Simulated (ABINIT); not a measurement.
# TiNi (Pm-3m) in ABINIT: notebook

Aim: see how the results for TiNi move with the level of theory and the settings. Levels: LDA, PBEsol. Tasks: single point.

Program: ABINIT 10.8.3 (patched build). These are calculated values, not measurements. Logs are shortened: lines on timing, memory, paths and dates and some standing lists are left out, and cuts for length are marked. The log counts tension as positive stress, the text compression.

### Step 1. Starting point

The structure is cubic, space group Pm-3m (No. 221). Conventional cell: a = 2.988 Å, b = 2.988 Å, c = 2.988 Å, α = 90.00°, β = 90.00°, γ = 90.00°. Ni (site symmetry m-3m) has 8 Ti at 2.59 Å as nearest neighbours. Ti (site symmetry m-3m) is surrounded by 8 Ni at 2.59 Å.

The cell comes from a database or a generator and needn't be the stable form of this composition.

### Step 2. Single point, LDA, collinear spin, ferromagnetic start

Contents of run.abi:

```
# Pseudopotentials
pp_dirpath "./"
pseudos "Ni.LDA_PW-JTH.xml, Ti.LDA_PW-JTH.xml"

# Structure
acell 2.98806613 2.98806613 2.98806613 Angstrom
rprim
     1.0000000000     0.0000000000     0.0000000000
     0.0000000000     1.0000000000     0.0000000000
     0.0000000000     0.0000000000     1.0000000000
ntypat 2
znucl 28 22
natom 2
typat 1 2
xcart
     0.0000000000     0.0000000000     0.0000000000
     2.8233133140     2.8233133140     2.8233133140

# Plane-wave basis
ecut 30.0
pawecutdg 52.0

# k points
kptopt 1
ngkpt 7 7 7
nshiftk 1
shiftk 0.0 0.0 0.0

# Exchange and correlation
ixc 7

# Bands and occupations
nband 20
occopt 3
tsmear 0.00183747

# Spin
nsppol 2
spinat
     0.0000000000     0.0000000000     1.0000000000
     0.0000000000     0.0000000000     1.0000000000

# SCF cycle
nstep 100
tolvrs 1.0e-9

# Output
iomode 3
prtwf 0
prteig 0
prtebands 0
prtden 1
prtvha 1
prtvclmb 1
prtpot 1
```

Potentials or basis: JTH PAW LDA v2.0.

The run is started by

```
abinit run.abi > log 2>&1
```

run.abo:

```text
.Version 10.8.3 of ABINIT
 Symmetries : space group Pm -3 m (#221); Bravais cP (primitive cubic)
================================================================================
 Values of the parameters that define the memory need of the present run
     intxc =       0    ionmov =       0      iscf =      17    lmnmax =      18
     lnmax =       6     mgfft =      30  mpssoang =       3    mqgrid =    3001
     natom =       2  nloc_mem =       2    nspden =       2   nspinor =       1
    nsppol =       2      nsym =      48    n1xccc =       1    ntypat =       2
    occopt =       3   xclevel =       1
       mpw =        1422          nfft =       27000          nkpt =          20
 PAW method is used; the additional fine FFT grid is defined by:
   mgfftf=        40    nfftf =     64000
================================================================================
================================================================================

--------------------------------------------------------------------------------
------------- Echo of variables that govern the present computation ------------
--------------------------------------------------------------------------------
 -outvars: echo values of preprocessed input variables --------
            acell      5.6466266318E+00  5.6466266318E+00  5.6466266318E+00 Bohr
              amu      5.86900000E+01  4.78800000E+01
             ecut      3.00000000E+01 Hartree
              ixc           7
         kptrlatt        7    0    0      0    7    0      0    0    7
          kptrlen      3.95263864E+01
            natom           2
            nband          20
            ngfft          30      30      30
          ngfftdg          40      40      40
             nkpt          20
           nspden           2
           nsppol           2
            nstep         100
             nsym          48
           ntypat           2
           occopt           3
        pawecutdg      5.20000000E+01 Hartree
        prtebands           0
           prteig           0
           prtpot           1
         prtvclmb           1
           prtvha           1
            prtwf           0
          spgroup         221
           spinat      0.0000000000E+00  0.0000000000E+00  1.0000000000E+00
                       0.0000000000E+00  0.0000000000E+00  1.0000000000E+00
           tolvrs      1.00000000E-09
           tsmear      1.83747000E-03 Hartree
            typat      1  2
           useylm           1
           xangst      0.0000000000E+00  0.0000000000E+00  0.0000000000E+00
                       1.4940330650E+00  1.4940330650E+00  1.4940330650E+00
            xcart      0.0000000000E+00  0.0000000000E+00  0.0000000000E+00
                       2.8233133159E+00  2.8233133159E+00  2.8233133159E+00
             xred      0.0000000000E+00  0.0000000000E+00  0.0000000000E+00
                       5.0000000000E-01  5.0000000000E-01  5.0000000000E-01
            znucl       28.00000   22.00000

================================================================================

 chkinp: Checking input parameters for consistency.

================================================================================
== DATASET  1 ==================================================================

--- !DatasetInfo
iteration_state: {dtset: 1, }
dimensions: {natom: 2, nkpt: 20, mband: 20, nsppol: 2, nspinor: 1, nspden: 2, mpw: 1422, }
cutoff_energies: {ecut:  30.0, pawecutdg:  52.0, }
electrons: {nelect:   3.00000000E+01, charge:   0.00000000E+00, occopt:   3.00000000E+00, tsmear:   1.83747000E-03, }
meta: {optdriver: 0, ionmov: 0, optcell: 0, iscf: 17, paral_kgb: 0, }
...

 Exchange-correlation functional for the present dataset will be:
  LDA: Perdew-Wang 92 LSD fit to Ceperley-Alder data - ixc=7
  J.P.Perdew and Y.Wang, PRB 45, 13244 (1992)

 Real(R)+Recip(G) space primitive vectors, cartesian coordinates (Bohr,Bohr^-1):
 R(1)=  5.6466266  0.0000000  0.0000000  G(1)=  0.1770969  0.0000000  0.0000000
 R(2)=  0.0000000  5.6466266  0.0000000  G(2)=  0.0000000  0.1770969  0.0000000
 R(3)=  0.0000000  0.0000000  5.6466266  G(3)=  0.0000000  0.0000000  0.1770969
 Unit cell volume ucvol=  1.8003926E+02 bohr^3
 Angles (23,13,12)=  9.00000000E+01  9.00000000E+01  9.00000000E+01 degrees

 Coarse grid specifications (used for wave-functions):

 getcut: wavevector=  0.0000  0.0000  0.0000  ngfft=  30  30  30
         ecut(hartree)=     30.000   => boxcut(ratio)=   2.15480
[... 84 lines left out ...]
- [  0.00000000E+00,   4.80293356E-04,   0.00000000E+00, ]
- [  0.00000000E+00,   0.00000000E+00,   4.80293356E-04, ]
pressure_GPa:  -1.4131E+01
xred      :
- [  0.0000E+00,   0.0000E+00,   0.0000E+00, Ni]
- [  5.0000E-01,   5.0000E-01,   5.0000E-01, Ti]
cartesian_forces: # hartree/bohr
- [ -0.00000000E+00,  -0.00000000E+00,  -0.00000000E+00, ]
- [ -0.00000000E+00,  -0.00000000E+00,  -0.00000000E+00, ]
force_length_stats: {min:   0.00000000E+00, max:   0.00000000E+00, mean:   0.00000000E+00, }
...

 Integrated electronic and magnetization densities in atomic spheres:
 ------------------------------------------------------------------------------------------------------------
 Radius=ratsph(iatom), smearing ratsm=  0.0000. Diff(up-dn)=approximate z local magnetic moment.
    Atom    Radius    up_density   dn_density  Total(up+dn)  Diff(up-dn)
    1 Ni   1.81432     7.940120     7.940120     15.880240     0.000000
    2 Ti   2.30803     5.103490     5.103496     10.206986    -0.000007
 ------------------------------------------------------------------------------------------------------------
  Sum:                13.043610    13.043616     26.087226    -0.000006
 Total magnetization (from the atomic spheres):               -0.000006
 Total magnetization (exact up - dn):                         -0.000008

================================================================================

 ----iterations are completed or convergence reached----

 Mean square residual over all n,k,spin=   15.025E-12; max=  98.450E-10
 reduced coordinates (array xred) for    2 atoms
       0.000000000000      0.000000000000      0.000000000000
       0.500000000000      0.500000000000      0.500000000000
 rms dE/dt=  0.0000E+00; max dE/dt=  0.0000E+00; dE/dt below (all hartree)
    1       0.000000000000      0.000000000000      0.000000000000
    2       0.000000000000      0.000000000000      0.000000000000

 cartesian coordinates (angstrom) at end:
    1      0.00000000000000     0.00000000000000     0.00000000000000
    2      1.49403306500000     1.49403306500000     1.49403306500000

 cartesian forces (hartree/bohr) at end:
    1     -0.00000000000000    -0.00000000000000    -0.00000000000000
    2     -0.00000000000000    -0.00000000000000    -0.00000000000000
 frms,max,avg= 0.0000000E+00 0.0000000E+00   0.000E+00  0.000E+00  0.000E+00 h/b

 cartesian forces (eV/Angstrom) at end:
    1     -0.00000000000000    -0.00000000000000    -0.00000000000000
    2     -0.00000000000000    -0.00000000000000    -0.00000000000000
 frms,max,avg= 0.0000000E+00 0.0000000E+00   0.000E+00  0.000E+00  0.000E+00 e/A
 length scales=  5.646626631801  5.646626631801  5.646626631801 bohr
              =  2.988066130000  2.988066130000  2.988066130000 angstroms
 Fermi (or HOMO) energy (hartree) =   0.36245   Average Vxc (hartree)=  -0.45763
 Magnetization (Bohr magneton)=  8.07602126E-06
 Total spin up =  1.49999960E+01   Total spin down =  1.50000040E+01
 Eigenvalues (hartree) for nkpt=  20  k points, SPIN UP:
 kpt#   1, nband= 20, wtk=  0.00292, kpt=  0.0000  0.0000  0.0000 (reduced coord)
  -3.41409   -1.97396   -1.97396   -1.97396   -1.71643   -0.84965   -0.84965   -0.84965
   0.07428    0.21768    0.21768    0.28777    0.28777    0.28777    0.37796    0.37796
   0.45740    0.45740    0.45740    0.68055
      occupation numbers for kpt#   1
   1.00000    1.00000    1.00000    1.00000    1.00000    1.00000    1.00000    1.00000
   1.00000    1.00000    1.00000    1.00000    1.00000    1.00000    0.00022    0.00022
   0.00000    0.00000    0.00000    0.00000
 prteigrs : prtvol=0 or 1, do not print more k-points.

 Eigenvalues (hartree) for nkpt=  20  k points, SPIN DOWN:
 kpt#   1, nband= 20, wtk=  0.00292, kpt=  0.0000  0.0000  0.0000 (reduced coord)
  -3.41409   -1.97396   -1.97396   -1.97396   -1.71643   -0.84965   -0.84965   -0.84965
   0.07428    0.21768    0.21768    0.28777    0.28777    0.28777    0.37796    0.37796
   0.45740    0.45740    0.45740    0.68055
      occupation numbers for kpt#   1
   1.00000    1.00000    1.00000    1.00000    1.00000    1.00000    1.00000    1.00000
   1.00000    1.00000    1.00000    1.00000    1.00000    1.00000    0.00022    0.00022
   0.00000    0.00000    0.00000    0.00000
 prteigrs : prtvol=0 or 1, do not print more k-points.

--- !EnergyTerms
iteration_state     : {dtset: 1, }
comment             : Components of total free energy in Hartree
kinetic             :  3.66717870667592E+01
hartree             :  5.70382809689469E+01
xc                  : -9.84472715871049E+00
Ewald energy        : -1.48255911770368E+02
psp_core            :  7.77355424073843E+00
local_psp           : -1.66864660047782E+02
PAW spherical_terms : -6.27066082712381E+00
internal            : -2.29752337527540E+02
'-kT*entropy'       : -7.17872270451669E-04
total_energy        : -2.29753055399810E+02
total_energy_eV     : -6.25189913167851E+03
...

--- !EnergyTermsDC
iteration_state     : {dtset: 1, }
comment             : '"Double-counting" decomposition of free energy'
band_energy         : -2.34807516620257E+01
Ewald energy        : -1.48255911770368E+02
psp_core            :  7.77355424073843E+00
xc_dc               : -5.45807124031386E+01
PAW spherical_terms : -1.12085162388258E+01
internal            : -2.29752337833620E+02
'-kT*entropy'       : -7.17872270451669E-04
total_energy_dc     : -2.29753055705890E+02
total_energy_dc_eV  : -6.25189914000737E+03
...

--- !EnergyTermsWithPAWCore
iteration_state     : {dtset: 1, }
comment             : 'Components of total free energy, including PAW core contributions'
Total energy        : -2.37037972250380E+03
Total energy DC     : -2.37037972280988E+03
Total energy (eV)   : -6.45013181786921E+04
Total energy DC (eV): -6.45013181870209E+04
...

 Cartesian components of stress tensor (hartree/bohr^3)
  sigma(1 1)=  4.80293356E-04  sigma(3 2)=  0.00000000E+00
  sigma(2 2)=  4.80293356E-04  sigma(3 1)=  0.00000000E+00
  sigma(3 3)=  4.80293356E-04  sigma(2 1)=  0.00000000E+00

-Cartesian components of stress tensor (GPa)         [Pressure= -1.4131E+01 GPa]
- sigma(1 1)=  1.41307184E+01  sigma(3 2)=  0.00000000E+00
- sigma(2 2)=  1.41307184E+01  sigma(3 1)=  0.00000000E+00
- sigma(3 3)=  1.41307184E+01  sigma(2 1)=  0.00000000E+00

== END DATASET(S) ==============================================================
================================================================================

 -outvars: echo values of variables after computation  --------
            acell      5.6466266318E+00  5.6466266318E+00  5.6466266318E+00 Bohr
           etotal     -2.2975305571E+02
            fcart     -0.0000000000E+00 -0.0000000000E+00 -0.0000000000E+00
                      -0.0000000000E+00 -0.0000000000E+00 -0.0000000000E+00
           strten      4.8029335576E-04  4.8029335576E-04  4.8029335576E-04
                       0.0000000000E+00  0.0000000000E+00  0.0000000000E+00
           xangst      0.0000000000E+00  0.0000000000E+00  0.0000000000E+00
                       1.4940330650E+00  1.4940330650E+00  1.4940330650E+00
             xred      0.0000000000E+00  0.0000000000E+00  0.0000000000E+00
                       5.0000000000E-01  5.0000000000E-01  5.0000000000E-01
 Calculation completed.
```

Wall time 69 s (1 thread of Intel Xeon Platinum 8488C (Sapphire Rapids), shared host); peak memory 0.12 GiB.

What came out:

```yaml
Free_energy: -6251.8991 eV
Band_gap_on_the_k_mesh: none (metal or under the smearing width)
Net_moment: 0.00 μB per cell
Valence_electrons_inside_the_program's_atomic_spheres: Ni 15.88; Ti 10.21
```

Caveat: the cutoff is too short for stress, so the log's stress isn't used; small starting moments can end in a higher magnetic state in this program.

(Part 1 of 3 ends here.)
